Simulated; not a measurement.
## MgSe: pressure against volume, fitted

```yaml
crystal:
  lattice:
    - [4.22147, 0.00000, 0.00000]
    - [-2.11073, 3.65590, 0.00000]
    - [0.00000, 0.00000, 6.81672]
  atoms:
    - { symbol: Mg, position: [0.66667, 0.33333, 0.49831] }
    - { symbol: Mg, position: [0.33333, 0.66667, 0.99831] }
    - { symbol: Se, position: [0.66667, 0.33333, 0.87669] }
    - { symbol: Se, position: [0.33333, 0.66667, 0.37669] }
```

Atoms are numbered in the order listed.

Conventional cell: a = 4.221 Å, b = 4.221 Å, c = 6.817 Å, α = 90.00°, β = 90.00°, γ = 120.00°. Mg (atom 1) is surrounded by 4 Se at 2.57 to 2.58 Å. Around Se (atom 3) lie 4 Mg at 2.57 to 2.58 Å.

The cell is the one relaxed in the Materials Project (mp-1018040), not relaxed further here; entries there can be hypothetical.

Method: DFT, PBEsol, all-electron LAPW, scalar-relativistic.

Numerical set-up: a Γ-centred 7×7×4 k mesh, Fermi–Dirac smearing of 0.01 eV, basis error target 0.5 meV/atom, no spin polarisation.

The cell is scaled evenly. Fractional coordinates are held (clamped ions).

| V (Å³/atom) | P (GPa) |
| --- | --- |
| 24.723 | 3.00 |
| 25.775 | 0.71 |
| 26.038 | 0.21 |
| 26.301 | -0.26 |
| 26.564 | -0.72 |
| 26.827 | -1.15 |
| 27.353 | -1.95 |
| 27.879 | -2.67 |

(1) Fit a third-order Birch–Murnaghan curve to the pressures.

(2) Predict the pressure at the withheld volume, 25.249 Å³/atom.

Answers

(1) P = (3B0/2)(y^(7/2) − y^(5/2))[1 + (3/4)(B0′ − 4)(y − 1)] with y = (V0/V)^(2/3) fits within 0.01 GPa for V0 = 26.153 Å³/atom, B0 = 47.6 GPa and B0′ = 4.07.

(2) There y = 1.0237, so the fit gives 1.80 GPa; the run gave 1.80 GPa.

Run times: 9 timed runs behind this (inputs of 4 atoms) needed 57 to 80 s of wall time each (median 60 s), on one thread of Arm Neoverse V1. Launch command: `dft run input.yaml --threads 1 --pin off --max-ram 6144MiB --backend cpu --events-out ev --progress --plain --runs-dir out`. The hosts were shared with other jobs. The program was a development build.
